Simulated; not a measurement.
# HCl on a two-dimensional sheet of C: bond length against height over the surface

Aim: map the energy of HCl on a two-dimensional sheet of C (8 atoms of substrate and one adsorbate in a 2 × 2 cell) over two coordinates, and find its wells, ridges and stiffness.

Program: an electronic-structure code. Level of theory: DFT PBE+D3(BJ), scalar-relativistic, plane waves, PAW. These are calculated values, not measurements.

7 further runs of the same task are left out: 7 set aside as unsound or not needed. Runs told in other sessions of the task aren't counted.

**1. The structure to begin with**

The structure is trigonal, space group R-3m (No. 166). Conventional cell: a = 2.465 Å, b = 2.465 Å, c = 10.075 Å, α = 90.00°, β = 90.00°, γ = 120.00°. C (site symmetry 3m) has 3 C at 1.42 Å in its first shell of neighbours.

Coordinates:

```cif
data_structure
_symmetry_space_group_name_H-M 'R-3m:H'
_symmetry_Int_Tables_number 166
_cell_length_a 2.4650
_cell_length_b 2.4650
_cell_length_c 10.0747
_cell_angle_alpha 90.000
_cell_angle_beta 90.000
_cell_angle_gamma 120.000
_cell_volume 53.01
loop_
_atom_site_label
_atom_site_type_symbol
_atom_site_symmetry_multiplicity
_atom_site_Wyckoff_symbol
_atom_site_fract_x
_atom_site_fract_y
_atom_site_fract_z
_atom_site_occupancy
C1 C 6 c 0.33333 0.66667 0.83327 1
```

It is the result of an earlier relaxation at this level (volume 8.84 Å³/atom; gap on the mesh: 0.65 eV).

**2. Plan of the scan**

Atoms count from 1 in the order of the input.

HCl lies flat over one site of a rigid substrate while its bond length and height are varied.

- distance Cl9-H10: 8 values from 1.190 to 2.970 Å
- height of the HCl axis above the plane of C1: 8 values from 0.80 to 3.60 Å

Nothing else is relaxed. Points are written as (first, second).

Below, 8 of the grid's runs; all are launched alike.

**3. Point (1.190 Å, 3.00 Å)**

A dipole layer in the vacuum cancels the field that periodic copies would set up if the slab's two faces differ.

Input file input.yaml:

```yaml
crystal:
  lattice:
    - [4.9313048819, 0.0, 0.0]
    - [-2.4656524409, 4.2706353015, 0.0]
    - [0.0, 0.0, 18.0000331942]
  atoms:
    - { symbol: C, position: [0.3333333333, 0.1666666667, 0.2222236565] }
    - { symbol: C, position: [0.3333333333, 0.6666666667, 0.2222236565] }
    - { symbol: C, position: [0.8333333333, 0.1666666667, 0.2222236565] }
    - { symbol: C, position: [0.8333333333, 0.6666666667, 0.2222236565] }
    - { symbol: C, position: [0.1666666667, 0.3333333333, 0.2222218124] }
    - { symbol: C, position: [0.1666666667, 0.8333333333, 0.2222218124] }
    - { symbol: C, position: [0.6666666667, 0.3333333333, 0.2222218124] }
    - { symbol: C, position: [0.6666666667, 0.8333333333, 0.2222218124] }
    - { symbol: Cl, position: [0.2636715666, 0.2363284334, 0.3888900158] }
    - { symbol: H, position: [0.4029951, 0.0970049, 0.3888900158] }
basis:
  ecutwfc: 420
kpoints:
  mp_grid: { grid: [6, 6, 1] }
hamiltonian:
  xc: pbe
  pseudopotentials: { kind: paw, paw: { folder: soft_1 } }
  dispersion: d3bj
scf:
  occupations: { method: gaussian, width: 0.1 }
output:
  forces: true
  eigenvalues: true
efield:
  axis: 3
  dipole_correction: true
  ramp_width: 0.04
```

The run is started by

```sh
dft run input.yaml --threads 1 --pin off --max-ram 3072MiB --backend cpu --events-out ev --progress --plain --runs-dir out
```

Log, shortened:

```text
Warning: RAYON_NUM_THREADS=1 ignored (pool sized by the plan → 1); use --threads N
[...]
Pseudopotentials: kind: paw
Pseudopotential: C, paw, valence charge 4, recommended cutoff 420 eV (normal), <dir>
Pseudopotential: Cl, paw, valence charge 7, recommended cutoff 420 eV (normal), <dir>
Pseudopotential: H, paw, valence charge 1, recommended cutoff 420 eV (normal), <dir>
Functional definition: PBE
[...]
Crystal: 10 atoms, lattice volume = 379.077 Å³
Basis set: ecut = 420 eV, 7375 PW (Γ), exchange–correlation on 72×72×250 points (8 copies of the dense FFT grid, shifted against one another)
Bands: 30, of which v1, the nominal top of the filled ones, is band 20 counted from 1 (19 counted from 0)
Symmetry: 2 space group operations
Space group: Cm (ITA 8), of the structure as read, at distance tolerance 7.2e-5 Å
k-points: 13 of 36 (time reversal used)
[...]
SCF iter   1: F=—  HF=-3109.223806 eV  |F-HF|=—  |Δ(HF+E_count)|=         —  Δρ=5.75e-2  dr2=1.14e1  ethr=3.10e-3  p=0.000 e·Å  D=1.01e-6 V/Å  ΔV_dip=-0.00 eV  dr2_dipole=1.81e-3  V_vac-E_F(+/−)=8.23/8.23 eV  ⟨swp⟩=8.5  Hψ=2334  notcnv=0  defer=8
[...]
SCF iter   9: F=-3104.353716 eV  HF=-3104.353716 eV  |F-HF|=1.32e-7  |Δ(HF+E_count)|=   6.19e-8  Δρ=1.87e-6  dr2=9.64e-9  ethr=2.50e-10  p=-0.015 e·Å  D=-7.01e-3 V/Å  ΔV_dip=0.13 eV  dr2_dipole=4.50e-12  V_vac-E_F(+/−)=4.41/4.28 eV  ⟨swp⟩=22.5  Hψ=2734  notcnv=0
[...]
SCF converged after 9 iterations
Free energy (F): -3104.353716 eV
[...]
E sigma→0 (E₀):  -3104.350632 eV
Entropy (-TS):   -0.006167 eV (-0.617 meV/atom)
Fermi energy:    -1.574312 eV
Dipole field:    D = -0.007003 V/Å  (p = -0.014672 e·Å, saw-weighted, corrected)
Work function:   Φ+ = 4.4063 eV   Φ− = 4.2802 eV
Levels:          The Fermi level and band energies are counted from a zero that moves with the ramp; work functions are not
[...]
--- Forces (eV/Å), atoms counted from 1 ---
  atom   1  C      0.02407905    -0.01390204    -0.25901861
  atom   2  C      0.01844454    -0.06579673    -0.01502365
  atom   3  C      0.06620391     0.01692492    -0.01502365
  atom   4  C      0.00945599    -0.00545942     0.03240315
  atom   5  C     -0.03781960     0.02183516    -0.22260647
  atom   6  C     -0.03000669     0.04685786    -0.04330532
  atom   7  C     -0.05558344     0.00255763    -0.04330532
  atom   8  C      0.00034842    -0.00020116     0.04364478
[...]
--- Band table (eV; the first three rows and the last of 13) ---
[...]
```

Wall time 15 s (1 thread of Arm Neoverse V1, shared host); peak memory 0.5 GiB.

From the log: work function 4.41 eV (top face), 4.28 eV (bottom face); gap on the mesh 0.03 eV, too small against the smearing to count; dipole along +c -0.015 e·Å per cell.

**4. Point (1.190 Å, 2.60 Å)**

Edit input.yaml of step 3 so:

```diff
@@ -14,4 +14,4 @@
     - { symbol: C, position: [0.6666666667, 0.8333333333, 0.2222218124] }
-    - { symbol: Cl, position: [0.2636715666, 0.2363284334, 0.3888900158] }
-    - { symbol: H, position: [0.4029951, 0.0970049, 0.3888900158] }
+    - { symbol: Cl, position: [0.2636715666, 0.2363284334, 0.3666678346] }
+    - { symbol: H, position: [0.4029951, 0.0970049, 0.3666678346] }
 basis:
```

The run is started by

```sh
dft run input.yaml --threads 1 --pin off --max-ram 3072MiB --backend cpu --events-out ev --progress --plain --runs-dir out
```

Log, shortened:

```text
Warning: RAYON_NUM_THREADS=1 ignored (pool sized by the plan → 1); use --threads N
[...]
[... 5 set-up lines as earlier in the session ...]
[...]
Crystal: 10 atoms, lattice volume = 379.077 Å³
Basis set: ecut = 420 eV, 7375 PW (Γ), exchange–correlation on 72×72×250 points (8 copies of the dense FFT grid, shifted against one another)
Bands: 30, of which v1, the nominal top of the filled ones, is band 20 counted from 1 (19 counted from 0)
[... 2 set-up lines as earlier in the session ...]
k-points: 13 of 36 (time reversal used)
[...]
SCF converged after 8 iterations
Free energy (F): -3103.894999 eV
[...]
E sigma→0 (E₀):  -3103.892606 eV
Entropy (-TS):   -0.004786 eV (-0.479 meV/atom)
Fermi energy:    -1.635567 eV
Dipole field:    D = -0.010064 V/Å  (p = -0.021082 e·Å, saw-weighted, corrected)
Work function:   Φ+ = 4.5131 eV   Φ− = 4.3319 eV
Levels:          The Fermi level and band energies are counted from a zero that moves with the ramp; work functions are not
[...]
--- Forces (eV/Å), atoms counted from 1 ---
  atom   1  C      0.19938005    -0.11511213    -0.86346545
  atom   2  C      0.05870301    -0.14252077    -0.08817008
  atom   3  C      0.15277811     0.02042209    -0.08817008
  atom   4  C      0.04432767    -0.02559259     0.03883460
  atom   5  C     -0.25381145     0.14653811    -0.75581957
  atom   6  C     -0.08688553     0.08316572    -0.18494107
  atom   7  C     -0.11546639     0.03366221    -0.18494107
  atom   8  C     -0.02459041     0.01419728     0.07200735
[...]
--- Band table (eV; the first three rows and the last of 13) ---
[...]
```

It took 14 s on 1 thread of Arm Neoverse V1, shared host; peak memory 0.5 GiB.

This gives work function 4.51 eV (top face), 4.33 eV (bottom face); gap on the mesh 0.10 eV, too small against the smearing to count; dipole along +c -0.021 e·Å per cell.

**5. The run at (1.190 Å, 3.60 Å)**

Edit input.yaml of step 4 so:

```diff
@@ -14,4 +14,4 @@
     - { symbol: C, position: [0.6666666667, 0.8333333333, 0.2222218124] }
-    - { symbol: Cl, position: [0.2636715666, 0.2363284334, 0.3666678346] }
-    - { symbol: H, position: [0.4029951, 0.0970049, 0.3666678346] }
+    - { symbol: Cl, position: [0.2636715666, 0.2363284334, 0.4222232877] }
+    - { symbol: H, position: [0.4029951, 0.0970049, 0.4222232877] }
 basis:
```

The run is started by

```sh
dft run input.yaml --threads 1 --pin off --max-ram 3072MiB --backend cpu --events-out ev --progress --plain --runs-dir out
```

Log, shortened:

```text
[...]
SCF converged after 8 iterations
Free energy (F): -3104.453747 eV
[...]
E sigma→0 (E₀):  -3104.450613 eV
Entropy (-TS):   -0.006267 eV (-0.627 meV/atom)
Fermi energy:    -1.511620 eV
Dipole field:    D = -0.002115 V/Å  (p = -0.004432 e·Å, saw-weighted, corrected)
Work function:   Φ+ = 4.2885 eV   Φ− = 4.2504 eV
Levels:          The Fermi level and band energies are counted from a zero that moves with the ramp; work functions are not
[...]
--- Forces (eV/Å), atoms counted from 1 ---
  atom   1  C     -0.00911433     0.00526216    -0.02635845
  atom   2  C      0.00467675    -0.01972341     0.00794680
  atom   3  C      0.01941936     0.00581152     0.00794680
  atom   4  C     -0.00164035     0.00094706     0.01785310
  atom   5  C      0.00621393    -0.00358761    -0.01999176
  atom   6  C     -0.00807067     0.01455653     0.00543083
  atom   7  C     -0.01664166    -0.00028886     0.00543083
  atom   8  C      0.00495493    -0.00286073     0.02009799
[...]
--- Band table (eV; the first three rows and the last of 13) ---
[...]
```

It took 19 s on 1 thread of Arm Neoverse V1, shared host; peak memory 0.51 GiB.

Read from this run: work function 4.29 eV (top face), 4.25 eV (bottom face); gap on the mesh 3 meV, too small against the smearing to count.

**6. Point (1.290 Å, 3.00 Å)**

Edit input.yaml of step 5 so:

```diff
@@ -14,4 +14,4 @@
     - { symbol: C, position: [0.6666666667, 0.8333333333, 0.2222218124] }
-    - { symbol: Cl, position: [0.2636715666, 0.2363284334, 0.4222232877] }
-    - { symbol: H, position: [0.4029951, 0.0970049, 0.4222232877] }
+    - { symbol: Cl, position: [0.2578176367, 0.2421823633, 0.3888900158] }
+    - { symbol: H, position: [0.40884903, 0.09115097, 0.3888900158] }
 basis:
```

The run is started by

```sh
dft run input.yaml --threads 1 --pin off --max-ram 3072MiB --backend cpu --events-out ev --progress --plain --runs-dir out
```

Log, shortened:

```text
[...]
SCF converged after 9 iterations
Free energy (F): -3104.531811 eV
[...]
E sigma→0 (E₀):  -3104.528730 eV
Entropy (-TS):   -0.006163 eV (-0.616 meV/atom)
Fermi energy:    -1.570630 eV
Dipole field:    D = -0.007208 V/Å  (p = -0.015101 e·Å, saw-weighted, corrected)
Work function:   Φ+ = 4.4106 eV   Φ− = 4.2808 eV
Levels:          The Fermi level and band energies are counted from a zero that moves with the ramp; work functions are not
[...]
--- Forces (eV/Å), atoms counted from 1 ---
  atom   1  C      0.02407455    -0.01389945    -0.25626056
  atom   2  C      0.01846619    -0.06674812    -0.01967717
  atom   3  C      0.06703866     0.01738187    -0.01967717
  atom   4  C      0.00881203    -0.00508763     0.03460273
  atom   5  C     -0.03841584     0.02217939    -0.22957683
  atom   6  C     -0.03084485     0.04882573    -0.04096639
  atom   7  C     -0.05770675     0.00229956    -0.04096639
  atom   8  C     -0.00022716     0.00013115     0.04314807
[...]
--- Band table (eV; the first three rows and the last of 13) ---
[...]
```

Run time: 16 s. Hardware: 1 thread of Arm Neoverse V1, shared host; peak memory 0.5 GiB.

This gives work function 4.41 eV (top face), 4.28 eV (bottom face); gap on the mesh 0.03 eV, too small against the smearing to count; dipole along +c -0.015 e·Å per cell.

**7. Point (1.949 Å, 2.60 Å)**

Edit input.yaml of step 6 so:

```diff
@@ -14,4 +14,4 @@
     - { symbol: C, position: [0.6666666667, 0.8333333333, 0.2222218124] }
-    - { symbol: Cl, position: [0.2578176367, 0.2421823633, 0.3888900158] }
-    - { symbol: H, position: [0.40884903, 0.09115097, 0.3888900158] }
+    - { symbol: Cl, position: [0.2192402381, 0.2807597619, 0.3666678346] }
+    - { symbol: H, position: [0.4474264285, 0.0525735715, 0.3666678346] }
 basis:
```

The run is started by

```sh
dft run input.yaml --threads 1 --pin off --max-ram 3072MiB --backend cpu --events-out ev --progress --plain --runs-dir out
```

Log, shortened:

```text
[...]
SCF converged after 12 iterations
Free energy (F): -3101.906210 eV
[...]
E sigma→0 (E₀):  -3101.903457 eV
Entropy (-TS):   -0.005506 eV (-0.551 meV/atom)
Fermi energy:    -2.582158 eV
Dipole field:    D = -0.066229 V/Å  (p = -0.138744 e·Å, saw-weighted, corrected)
Work function:   Φ+ = 6.0104 eV   Φ− = 4.8182 eV
Levels:          The Fermi level and band energies are counted from a zero that moves with the ramp; work functions are not
[...]
--- Forces (eV/Å), atoms counted from 1 ---
  atom   1  C      0.13853514    -0.07998330    -0.71158626
  atom   2  C     -0.05690979     0.01273467    -0.22386327
  atom   3  C     -0.03948344     0.04291799    -0.22386327
  atom   4  C     -0.08117018     0.04686363     0.07273723
  atom   5  C     -0.09946641     0.05742696    -0.70543144
  atom   6  C      0.01474183     0.05761727    -0.13808252
  atom   7  C     -0.04252711    -0.04157544    -0.13808252
  atom   8  C      0.07061320    -0.04076855     0.03163011
[...]
--- Band table (eV; the first three rows and the last of 13) ---
[...]
```

Run time: 16 s. Hardware: 1 thread of Arm Neoverse V1, shared host; peak memory 0.5 GiB.

From the log: work function 6.01 eV (top face), 4.82 eV (bottom face); dipole along +c -0.139 e·Å per cell.

**8. Grid point (1.290 Å, 2.60 Å)**

Edit input.yaml of step 7 so:

```diff
@@ -14,4 +14,4 @@
     - { symbol: C, position: [0.6666666667, 0.8333333333, 0.2222218124] }
-    - { symbol: Cl, position: [0.2192402381, 0.2807597619, 0.3666678346] }
-    - { symbol: H, position: [0.4474264285, 0.0525735715, 0.3666678346] }
+    - { symbol: Cl, position: [0.2578176367, 0.2421823633, 0.3666678346] }
+    - { symbol: H, position: [0.40884903, 0.09115097, 0.3666678346] }
 basis:
```

The run is started by

```sh
dft run input.yaml --threads 1 --pin off --max-ram 3072MiB --backend cpu --events-out ev --progress --plain --runs-dir out
```

Log, shortened:

```text
[...]
SCF converged after 8 iterations
Free energy (F): -3104.068151 eV
[...]
E sigma→0 (E₀):  -3104.065787 eV
Entropy (-TS):   -0.004729 eV (-0.473 meV/atom)
Fermi energy:    -1.634231 eV
Dipole field:    D = -0.010476 V/Å  (p = -0.021946 e·Å, saw-weighted, corrected)
Work function:   Φ+ = 4.5218 eV   Φ− = 4.3331 eV
Levels:          The Fermi level and band energies are counted from a zero that moves with the ramp; work functions are not
[...]
--- Forces (eV/Å), atoms counted from 1 ---
  atom   1  C      0.20678532    -0.11938756    -0.85599853
  atom   2  C      0.05794105    -0.13822255    -0.10221118
  atom   3  C      0.14867476     0.01893286    -0.10221118
  atom   4  C      0.04334205    -0.02502354     0.04458405
  atom   5  C     -0.25353088     0.14637612    -0.77200693
  atom   6  C     -0.09008250     0.09160000    -0.17794807
  atom   7  C     -0.12436918     0.03221373    -0.17794807
  atom   8  C     -0.02681989     0.01548447     0.06979180
[...]
--- Band table (eV; the first three rows and the last of 13) ---
[...]
```

Run time: 14 s. Hardware: 1 thread of Arm Neoverse V1, shared host; peak memory 0.5 GiB.

This gives work function 4.52 eV (top face), 4.33 eV (bottom face); gap on the mesh 0.11 eV, too small against the smearing to count; dipole along +c -0.022 e·Å per cell.

**9. Point (1.290 Å, 3.60 Å)**

Edit input.yaml of step 8 so:

```diff
@@ -14,4 +14,4 @@
     - { symbol: C, position: [0.6666666667, 0.8333333333, 0.2222218124] }
-    - { symbol: Cl, position: [0.2578176367, 0.2421823633, 0.3666678346] }
-    - { symbol: H, position: [0.40884903, 0.09115097, 0.3666678346] }
+    - { symbol: Cl, position: [0.2578176367, 0.2421823633, 0.4222232877] }
+    - { symbol: H, position: [0.40884903, 0.09115097, 0.4222232877] }
 basis:
```

The run is started by

```sh
dft run input.yaml --threads 1 --pin off --max-ram 3072MiB --backend cpu --events-out ev --progress --plain --runs-dir out
```

Log, shortened:

```text
Warning: RAYON_NUM_THREADS=1 ignored (pool sized by the plan → 1); use --threads N
[...]
[... 5 set-up lines as earlier in the session ...]
[...]
Crystal: 10 atoms, lattice volume = 379.077 Å³
Basis set: ecut = 420 eV, 7375 PW (Γ), exchange–correlation on 72×72×250 points (8 copies of the dense FFT grid, shifted against one another)
Bands: 30, of which v1, the nominal top of the filled ones, is band 20 counted from 1 (19 counted from 0)
[... 2 set-up lines as earlier in the session ...]
k-points: 13 of 36 (time reversal used)
[...]
SCF converged after 8 iterations
Free energy (F): -3104.633905 eV
[...]
E sigma→0 (E₀):  -3104.630772 eV
Entropy (-TS):   -0.006267 eV (-0.627 meV/atom)
Fermi energy:    -1.506362 eV
Dipole field:    D = -0.002152 V/Å  (p = -0.004509 e·Å, saw-weighted, corrected)
Work function:   Φ+ = 4.2896 eV   Φ− = 4.2508 eV
Levels:          The Fermi level and band energies are counted from a zero that moves with the ramp; work functions are not
[...]
--- Forces (eV/Å), atoms counted from 1 ---
  atom   1  C     -0.00991541     0.00572467    -0.02605026
  atom   2  C      0.00480953    -0.02071050     0.00724242
  atom   3  C      0.02034058     0.00619008     0.00724242
  atom   4  C     -0.00194254     0.00112153     0.01836565
  atom   5  C      0.00606686    -0.00350270    -0.02126299
  atom   6  C     -0.00821169     0.01477630     0.00572045
  atom   7  C     -0.01690250    -0.00027662     0.00572045
  atom   8  C      0.00499061    -0.00288133     0.02013315
[...]
--- Band table (eV; the first three rows and the last of 13) ---
[...]
```

Run time: 18 s. Hardware: 1 thread of Arm Neoverse V1, shared host; peak memory 0.51 GiB.

From the log: work function 4.29 eV (top face), 4.25 eV (bottom face); gap on the mesh 3 meV, too small against the smearing to count.

**10. Point (1.671 Å, 2.60 Å)**

Edit input.yaml of step 9 so:

```diff
@@ -14,4 +14,4 @@
     - { symbol: C, position: [0.6666666667, 0.8333333333, 0.2222218124] }
-    - { symbol: Cl, position: [0.2578176367, 0.2421823633, 0.4222232877] }
-    - { symbol: H, position: [0.40884903, 0.09115097, 0.4222232877] }
+    - { symbol: Cl, position: [0.2355141635, 0.2644858365, 0.3666678346] }
+    - { symbol: H, position: [0.4311525032, 0.0688474968, 0.3666678346] }
 basis:
```

The run is started by

```sh
dft run input.yaml --threads 1 --pin off --max-ram 3072MiB --backend cpu --events-out ev --progress --plain --runs-dir out
```

Log, shortened:

```text
[...]
SCF converged after 9 iterations
Free energy (F): -3102.922395 eV
[...]
E sigma→0 (E₀):  -3102.919525 eV
Entropy (-TS):   -0.005738 eV (-0.574 meV/atom)
Fermi energy:    -1.740445 eV
Dipole field:    D = -0.022860 V/Å  (p = -0.047889 e·Å, saw-weighted, corrected)
Work function:   Φ+ = 4.7609 eV   Φ− = 4.3494 eV
Levels:          The Fermi level and band energies are counted from a zero that moves with the ramp; work functions are not
[...]
--- Forces (eV/Å), atoms counted from 1 ---
  atom   1  C      0.21424033    -0.12369171    -0.79494416
  atom   2  C      0.03586767    -0.09916032    -0.15760905
  atom   3  C      0.10380919     0.01851784    -0.15760905
  atom   4  C      0.02557109    -0.01476348     0.06294772
  atom   5  C     -0.22583387     0.13038524    -0.79258468
  atom   6  C     -0.08973559     0.11002085    -0.15510259
  atom   7  C     -0.14014865     0.02270287    -0.15510259
  atom   8  C     -0.01901489     0.01097825     0.05981380
[...]
--- Band table (eV; the first three rows and the last of 13) ---
[...]
```

Run time: 15 s. Hardware: 1 thread of Arm Neoverse V1, shared host; peak memory 0.5 GiB.

Read from this run: work function 4.76 eV (top face), 4.35 eV (bottom face); gap on the mesh 0.08 eV, too small against the smearing to count; dipole along +c -0.048 e·Å per cell.

**11. All points together**

38 points were computed, and 26 have no value (skipped by design, atoms too close, or no result). Energies in eV, from the lowest computed point:

```
height of the HCl axis above the plane of C1 (Å) ↓, distance Cl9-H10 (Å) →  1.190  1.290  1.440  1.671  1.949  2.262  2.604  2.970
                                                                      3.60    0.2    0.0    0.3    1.1      –      –      –      –
                                                                      3.00    0.3    0.1    0.4    1.2      –      –      –      –
                                                                      2.60    0.7    0.6    0.8    1.7    2.7      –      –      –
                                                                      2.08    3.1    3.0    3.2    4.0    4.8    5.3    5.5    5.5
                                                                      1.76    6.7    6.5    6.6    6.9    7.1    7.1    7.1    7.1
                                                                      1.44   11.9   11.5   11.3   11.3   11.4   11.5   11.7   11.7
                                                                      1.12      –      –   22.9      –      –      –      –      –
                                                                      0.80      –      –      –      –      –      –      –      –
```

**12. What came out**

| quantity | value |
| --- | --- |
| lowest point | (1.290 Å, 3.60 Å) |
| highest computed point (blank points may lie higher) | (1.440 Å, 1.12 Å), 22.9 eV above the lowest |
| time for all points | 12 min on 1 thread, shared host |

In words: The lowest computed point is at (1.290 Å, 3.60 Å). It lies at the edge of the scanned range, so the true minimum may lie outside. The highest computed point, (1.440 Å, 1.12 Å), lies 22.9 eV above the lowest. The gap on the mesh closes on part of the grid. The runs have no spin polarisation; an open-shell atom or a torn bond's fragment regains its moment more than about 2.3 Å from its partners, so points where that holds lie too high, by up to some tenths of an eV; an intact closed-shell molecule is not affected. Spin polarisation is off in the runs that give these values; a magnetic solution could lie lower.
